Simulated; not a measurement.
Runs of the program on CrAgS2. It takes space group R3m (No. 160, trigonal). Conventional cell: a = 3.497 Å, b = 3.497 Å, c = 20.481 Å, α = 90.00°, β = 90.00°, γ = 120.00°. Around Ag (site symmetry 3m) lie 4 S at 2.36 to 2.71 Å. Cr (site symmetry 3m) is surrounded by 6 S at 2.39 to 2.45 Å. S (site symmetry 3m) has 3 Cr at 2.45 Å and 3 Ag at 2.71 Å as nearest neighbours. S (site symmetry 3m) is surrounded by 1 Ag at 2.36 Å and 3 Cr at 2.39 Å.

```csv
task,level,U,cell,cutoff (eV),points for each segment of the path,hubbard projectors,double counting,gap on the mesh (eV),pressure (GPa),moment (μB),relaxed volume (Å³/atom),largest force (eV/Å)
band structure,PBE+U,"Ag d U = 6.2 eV, Cr d U = 6.2 eV",as given,420,14,ortho-atomic (the default),fll (the default),0.44,7.8,3.00,-,0.52
relaxation of cell and atoms,LDA,-,relaxed,420,-,-,-,-,0.0,(a),16.81,-
relaxation of cell and atoms,RPBE+D3(BJ),-,relaxed,420,-,-,-,-,0.0,2.90,15.30,-
single point,PBE,-,as given,800,-,-,-,(b),1.1,3.00,-,0.54
```

Alike in all rows: potentials or basis built-in PAW; spin collinear, ferromagnetic start; k mesh 9 × 9 × 9; smearing fermi-dirac 0.05 eV.

Problem. Estimate the missing entries.

Solution. (a) 2.98; (b) 0.75.

Caveats: a cell with one magnetic atom can't hold antiferromagnetic order, which such compounds often take; the plane-wave basis is chosen anew once the cell has moved, so the energies of steps on either side of that aren't comparable (some runs); the PAW data sets come from PBE, with cores solved anew for the run's functional, which leaves a small shift of forces and pressure (some runs); the magnetic or orbital state may not be the lowest (some runs); the volume moved by over 15 % (some runs); the volume moved by -15 % from the deposited cell, more than functionals usually miss (some runs); odd divisions of the mesh miss points on the zone boundary, where band edges often lie, so the gap on the mesh can be too wide (some runs).

A k mesh can miss the band edges, and the runs leave out spin-orbit coupling on Ag.

Wall-clock times with 4 atoms in the input: PBE single point, 50 s; PBE+U band structure, 60 s; LDA cell relaxation, 82 s; RPBE+D3(BJ) cell relaxation, 99 s. They ran on 2 threads of Arm Neoverse V2. Launch command: `dft run input.yaml --threads 2 --pin off --max-ram 5120MiB --backend cpu --events-out ev --progress --plain --runs-dir out`. This isn't a like-for-like benchmark. The hosts were shared, and the program was a development build.
